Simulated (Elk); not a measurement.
## Where the states of TmCd lie

```yaml
crystal:
  lattice:
    - [3.67288, 0.00000, 0.00000]
    - [0.00000, 3.67288, 0.00000]
    - [0.00000, 0.00000, 3.67288]
  atoms:
    - { symbol: Tm, position: [0.50000, 0.50000, 0.50000] }
    - { symbol: Cd, position: [0.00000, 0.00000, 0.00000] }
```

Structure from Materials Project entry mp-2502 (possibly hypothetical), not relaxed further.

Where the f shell is localised, expect the real compound to differ from this run without U.

Runs of this kind can end on a higher state of the open shell or of the magnetic order, so this needn't be the ground state of the method.

No spin–orbit coupling, which matters for the heavy atoms here.

Method: DFT, PBE, all-electron APW+lo, Dirac cores, scalar-relativistic bands (Elk 11.2.3 with local patches).

Numerical set-up: a Γ-centred 9×9×9 k mesh, Fermi–Dirac smearing of 0.0272 eV, R·Kmax = 8 on the mean sphere radius, lmax = 10, spin-polarised from start moments Tm1 up, ending with a cell moment of 1.31 μB; no run of a second program bears this one out, and levels, gaps and moments can depend on Elk's basis and start.

States per eV and cell, averaged over 0.6 eV, from -5.5 to 3.5 eV, with energies (bin centres) from the Fermi level; empty bins are left out. The partial columns, the largest 3 alone, are parts inside the muffin-tin spheres by angular momentum, or the part between the spheres (interstitial), summed over atoms of an element and both spins.

| E (eV) | spin-up | spin-down | Tm f | interstitial | Tm d |
| --- | --- | --- | --- | --- | --- |
| -5.3 | 0.19 | 0.18 | 0.00 | 0.19 | 0.00 |
| -4.8 | 0.26 | 0.26 | 0.00 | 0.26 | 0.01 |
| -4.2 | 0.42 | 0.41 | 0.00 | 0.40 | 0.04 |
| -3.6 | 0.40 | 0.41 | 0.01 | 0.36 | 0.07 |
| -3.0 | 0.21 | 0.21 | 0.01 | 0.20 | 0.05 |
| -2.4 | 0.24 | 0.20 | 0.04 | 0.21 | 0.04 |
| -1.9 | 2.87 | 0.27 | 2.52 | 0.35 | 0.05 |
| -1.3 | 7.84 | 0.79 | 7.35 | 0.71 | 0.17 |
| -0.7 | 2.78 | 5.59 | 7.08 | 0.71 | 0.22 |
| -0.1 | 0.59 | 6.06 | 5.59 | 0.57 | 0.20 |
| 0.5 | 0.68 | 1.92 | 1.29 | 0.65 | 0.35 |
| 1.0 | 0.58 | 0.69 | 0.04 | 0.56 | 0.48 |
| 1.6 | 0.67 | 0.52 | 0.02 | 0.50 | 0.46 |
| 2.2 | 1.13 | 1.19 | 0.05 | 0.93 | 0.89 |
| 2.8 | 0.92 | 0.92 | 0.03 | 0.69 | 0.76 |
| 3.3 | 0.75 | 0.75 | 0.03 | 0.58 | 0.59 |

Problem. Which of the resolved shells contributes most within 0.3 eV of the Fermi level?

Solution. Tm f, with 80 % of all states there; Tm d follows with 4 %.

Problem. Where is the centre of the filled Tm f states between -15 eV and the top of the filled states?

Solution. -0.95 eV from the Fermi level.

The Elk run behind this (2 atoms in its input) took 8.8 min (wall time) on one thread (processor not recorded). Launch command: `OMP_NUM_THREADS=1 elk`.
